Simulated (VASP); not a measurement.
Runs of VASP 6.6.1 on YNi2P2. The structure is tetragonal, space group I4/mmm (No. 139). Conventional cell: a = 3.859 Å, b = 3.859 Å, c = 9.332 Å, α = 90.00°, β = 90.00°, γ = 90.00°. Y (site symmetry 4/mmm) has 8 P at 2.97 Å and 8 Ni at 3.03 Å as nearest neighbours. Ni (site symmetry -4m2) has 4 P at 2.25 Å as nearest neighbours. P (site symmetry 4mm) has 4 Ni at 2.25 Å and 1 P at 2.33 Å as nearest neighbours. 

| level | gap on the mesh (eV) | pressure (GPa) | moment (μB) | relaxed volume (Å³/atom) |
| --- | --- | --- | --- | --- |
| PBE | none | 0.0 | 0.00 | 14.16 |
| PBE+D3 | none | 0.0 | 0.00 | 13.68 |
| PBE+D3(BJ) | none | -0.1 | 0.00 | (b) |
| PBE+D2 | none | 0.0 | 0.00 | 13.92 |
| PBE+TS | none | 0.0 | 0.00 | 13.33 |
| PBE+D4 | none | -0.1 | 0.00 | (a) |

Alike in all rows: task relaxation of cell and atoms; potentials or basis VASP PAW PBE potentials, release 64 (Y_sv, Ni, P); spin collinear, ferromagnetic start; cell relaxed; k mesh 7 × 7 × 7; cutoff (eV) 600; smearing fermi-dirac 0.05 eV.

Fill in the values left out.

(a) 13.72; (b) 13.63.

Caveats: pairwise dispersion overbinds metals, which lowers pressure and volume (some runs); atom-pairwise D2, TS and ULG terms overbind metals (some runs).

A k mesh can miss the band edges, and the runs leave out spin-orbit coupling on Y.

A gap of «none» marks a metal or a gap under the smearing width.

Timing: 6 timed runs behind this (inputs of 5 atoms) took 16 to 24 min of wall time each (median 19 min), on one MPI rank of Intel Xeon Platinum 8488C (Sapphire Rapids). Of these: PBE+D3(BJ) cell relaxation, 16 min; PBE+D3 cell relaxation, 16 min; PBE+D4 cell relaxation, 17 min; PBE cell relaxation, 21 min; PBE+D2 cell relaxation, 24 min. Each time covers all that its run computed. The hosts were shared, so the times are rough.
